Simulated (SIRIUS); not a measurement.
A run of SIRIUS 7.12.0 is set up as follows.

The input sirius.json:

```json
{
  "control": {
    "processing_unit": "cpu",
    "std_evp_solver_name": "lapack",
    "gen_evp_solver_name": "lapack",
    "verbosity": 2,
    "print_forces": true,
    "ortho_rf": true,
    "use_second_variation": true,
    "rmt_max": 3.0,
    "num_bands_to_print": 18,
    "save_wf": true
  },
  "parameters": {
    "electronic_structure_method": "full_potential_lapwlo",
    "xc_functionals": ["XC_GGA_X_PBE", "XC_GGA_C_PBE"],
    "core_relativity": "dirac",
    "valence_relativity": "iora",
    "num_fv_states": 18,
    "smearing": "fermi_dirac",
    "smearing_width": 0.0018374661,
    "pw_cutoff": 20,
    "gk_cutoff": 3.41,
    "lmax_apw": 10,
    "lmax_rho": 8,
    "lmax_pot": 8,
    "num_mag_dims": 0,
    "auto_rmt": 0,
    "ngridk": [9, 9, 7],
    "shiftk": [0, 0, 0],
    "num_dft_iter": 80,
    "energy_tol": 1e-07,
    "density_tol": 1e-05,
    "use_symmetry": true
  },
  "settings": {"tol_ne": 1e-10},
  "iterative_solver": {"type": "exact"},
  "mixer": {"type": "anderson", "beta": 0.5, "max_history": 8},
  "unit_cell": {
    "lattice_vectors": [[5.4960681225, 0.0, 0.0], [0.0, 5.4960681225, 0.0], [0.0, 0.0, 7.7543532024]],
    "atom_types": ["Mg", "Si"],
    "atom_files": {"Mg": "Mg.json", "Si": "Si.json"},
    "atoms": {"Mg": [[-0.00439, 0.00805, 0.003082]], "Si": [[0.506468, 0.480443, 0.488103]]}
  }
}
```

Contents of Mg.json:

```json
{
  "name": "magnesium",
  "symbol": "Mg",
  "number": 12,
  "mass": 24.305,
  "rmin": 1e-06,
  "rmt": 2.29,
  "nrmt": 800,
  "rinf": 17.32,
  "core": "1s",
  "valence": [
    {"basis": [{"enu": 0.03, "dme": 0, "n": 0, "auto": 0}, {"enu": 0.03, "dme": 1, "n": 0, "auto": 0}]},
    {"l": 0, "n": 1, "basis": [{"enu": 0.13, "dme": 0, "n": 0, "auto": 0}]},
    {"l": 1, "n": 2, "basis": [{"enu": 0.13, "dme": 0, "n": 0, "auto": 0}]},
    {"l": 2, "n": 3, "basis": [{"enu": 0.13, "dme": 0, "n": 0, "auto": 0}]},
    {"l": 3, "n": 4, "basis": [{"enu": 0.13, "dme": 0, "n": 0, "auto": 0}]}
  ],
  "lo": [
    {"l": 0, "basis": [{"enu": 0.13, "dme": 0, "n": 0, "auto": 0}, {"enu": 0.13, "dme": 1, "n": 0, "auto": 0}]},
    {
      "l": 0,
      "basis": [{"enu": -2.6061, "dme": 0, "n": 2, "auto": 1}, {"enu": -2.6061, "dme": 1, "n": 2, "auto": 1}]
    },
    {
      "l": 0,
      "basis": [{"enu": -2.6061, "dme": 1, "n": 2, "auto": 1}, {"enu": 0.13, "dme": 0, "n": 0, "auto": 0}]
    },
    {"l": 0, "basis": [{"enu": 0.13, "dme": 0, "n": 0, "auto": 0}, {"enu": 3.181, "dme": 0, "n": 0, "auto": 0}]},
    {"l": 1, "basis": [{"enu": 0.13, "dme": 0, "n": 0, "auto": 0}, {"enu": 0.13, "dme": 1, "n": 0, "auto": 0}]},
    {
      "l": 1,
      "basis": [{"enu": -1.4116, "dme": 0, "n": 2, "auto": 1}, {"enu": -1.4116, "dme": 1, "n": 2, "auto": 1}]
    },
    {
      "l": 1,
      "basis": [{"enu": -1.4116, "dme": 1, "n": 2, "auto": 1}, {"enu": 0.13, "dme": 0, "n": 0, "auto": 0}]
    },
    {"l": 1, "basis": [{"enu": 0.13, "dme": 0, "n": 0, "auto": 0}, {"enu": 3.6387, "dme": 0, "n": 0, "auto": 0}]},
    {"l": 2, "basis": [{"enu": 0.13, "dme": 0, "n": 0, "auto": 0}, {"enu": 0.13, "dme": 1, "n": 0, "auto": 0}]},
    {"l": 2, "basis": [{"enu": 0.13, "dme": 1, "n": 0, "auto": 0}, {"enu": 0.13, "dme": 2, "n": 0, "auto": 0}]},
    {"l": 2, "basis": [{"enu": 0.13, "dme": 0, "n": 0, "auto": 0}, {"enu": 3.1048, "dme": 0, "n": 0, "auto": 0}]},
    {"l": 3, "basis": [{"enu": 0.13, "dme": 0, "n": 0, "auto": 0}, {"enu": 0.13, "dme": 1, "n": 0, "auto": 0}]}
  ],
  "free_atom": [... radial grid and density of the free atom, the start of the SCF ...]
}
```

Contents of Si.json:

```json
{
  "name": "silicon",
  "symbol": "Si",
  "number": 14,
  "mass": 28.0855,
  "rmin": 1e-06,
  "rmt": 2.29,
  "nrmt": 800,
  "rinf": 17.42,
  "core": "1s",
  "valence": [
    {"basis": [{"enu": 0.03, "dme": 0, "n": 0, "auto": 0}, {"enu": 0.03, "dme": 1, "n": 0, "auto": 0}]},
    {"l": 0, "n": 1, "basis": [{"enu": 0.0567, "dme": 0, "n": 0, "auto": 0}]},
    {"l": 1, "n": 2, "basis": [{"enu": 0.13, "dme": 0, "n": 0, "auto": 0}]},
    {"l": 2, "n": 3, "basis": [{"enu": 0.13, "dme": 0, "n": 0, "auto": 0}]},
    {"l": 3, "n": 4, "basis": [{"enu": 0.13, "dme": 0, "n": 0, "auto": 0}]}
  ],
  "lo": [
    {
      "l": 0,
      "basis": [{"enu": 0.0567, "dme": 0, "n": 0, "auto": 0}, {"enu": 0.0567, "dme": 1, "n": 0, "auto": 0}]
    },
    {
      "l": 0,
      "basis": [{"enu": -4.8107, "dme": 0, "n": 2, "auto": 1}, {"enu": -4.8107, "dme": 1, "n": 2, "auto": 1}]
    },
    {
      "l": 0,
      "basis": [{"enu": -4.8107, "dme": 1, "n": 2, "auto": 1}, {"enu": 0.0567, "dme": 0, "n": 0, "auto": 0}]
    },
    {
      "l": 0,
      "basis": [{"enu": 0.0567, "dme": 0, "n": 0, "auto": 0}, {"enu": 3.1078, "dme": 0, "n": 0, "auto": 0}]
    },
    {"l": 1, "basis": [{"enu": 0.13, "dme": 0, "n": 0, "auto": 0}, {"enu": 0.13, "dme": 1, "n": 0, "auto": 0}]},
    {
      "l": 1,
      "basis": [{"enu": -3.2298, "dme": 0, "n": 2, "auto": 1}, {"enu": -3.2298, "dme": 1, "n": 2, "auto": 1}]
    },
    {
      "l": 1,
      "basis": [{"enu": -3.2298, "dme": 1, "n": 2, "auto": 1}, {"enu": 0.13, "dme": 0, "n": 0, "auto": 0}]
    },
    {"l": 1, "basis": [{"enu": 0.13, "dme": 0, "n": 0, "auto": 0}, {"enu": 3.6387, "dme": 0, "n": 0, "auto": 0}]},
    {"l": 2, "basis": [{"enu": 0.13, "dme": 0, "n": 0, "auto": 0}, {"enu": 0.13, "dme": 1, "n": 0, "auto": 0}]},
    {"l": 2, "basis": [{"enu": 0.13, "dme": 1, "n": 0, "auto": 0}, {"enu": 0.13, "dme": 2, "n": 0, "auto": 0}]},
    {"l": 2, "basis": [{"enu": 0.13, "dme": 0, "n": 0, "auto": 0}, {"enu": 3.1048, "dme": 0, "n": 0, "auto": 0}]},
    {"l": 3, "basis": [{"enu": 0.13, "dme": 0, "n": 0, "auto": 0}, {"enu": 0.13, "dme": 1, "n": 0, "auto": 0}]}
  ],
  "free_atom": [... radial grid and density of the free atom, the start of the SCF ...]
}
```

File sirius_start.json:

```json
{
  "control": {
    "processing_unit": "cpu",
    "std_evp_solver_name": "lapack",
    "gen_evp_solver_name": "lapack",
    "verbosity": 1,
    "print_forces": false,
    "ortho_rf": true,
    "use_second_variation": true,
    "rmt_max": 3.0,
    "num_bands_to_print": 18,
    "save_wf": false
  },
  "parameters": {
    "electronic_structure_method": "full_potential_lapwlo",
    "xc_functionals": ["XC_LDA_X", "XC_LDA_C_PW"],
    "core_relativity": "dirac",
    "valence_relativity": "iora",
    "num_fv_states": 18,
    "smearing": "fermi_dirac",
    "smearing_width": 0.0055123983,
    "pw_cutoff": 20,
    "gk_cutoff": 2.72,
    "lmax_apw": 10,
    "lmax_rho": 8,
    "lmax_pot": 8,
    "num_mag_dims": 0,
    "auto_rmt": 0,
    "ngridk": [4, 4, 3],
    "shiftk": [0, 0, 0],
    "num_dft_iter": 30,
    "energy_tol": 0.01,
    "density_tol": 0.05,
    "use_symmetry": true
  },
  "settings": {"tol_ne": 1e-10},
  "iterative_solver": {"type": "exact"},
  "mixer": {"type": "anderson", "beta": 0.5, "max_history": 8},
  "unit_cell": {
    "lattice_vectors": [[5.4960681225, 0.0, 0.0], [0.0, 5.4960681225, 0.0], [0.0, 0.0, 7.7543532024]],
    "atom_types": ["Mg", "Si"],
    "atom_files": {"Mg": "Mg.json", "Si": "Si.json"},
    "atoms": {"Mg": [[-0.00439, 0.00805, 0.003082]], "Si": [[0.506468, 0.480443, 0.488103]]}
  }
}
```

Potentials or basis: all-electron FP-LAPW, apw+lo standard.

Launch:

```sh
$ OMP_NUM_THREADS=1 sirius.scf --input=sirius_start.json --output=start.json
$ OMP_NUM_THREADS=1 sirius.scf --input=sirius.json --output=output.json --task=1
```

(1) Predict the band gap on the k mesh.

(2) Predict the largest force.

## Answers

(1) none (metal or under the smearing width).

(2) 0.276 eV/Å.

Run time: the PBE single point behind this (2 atoms in its input) took 1.7 min of wall time on one thread of Arm Neoverse V2. The host was shared with other jobs, which can slow a run.
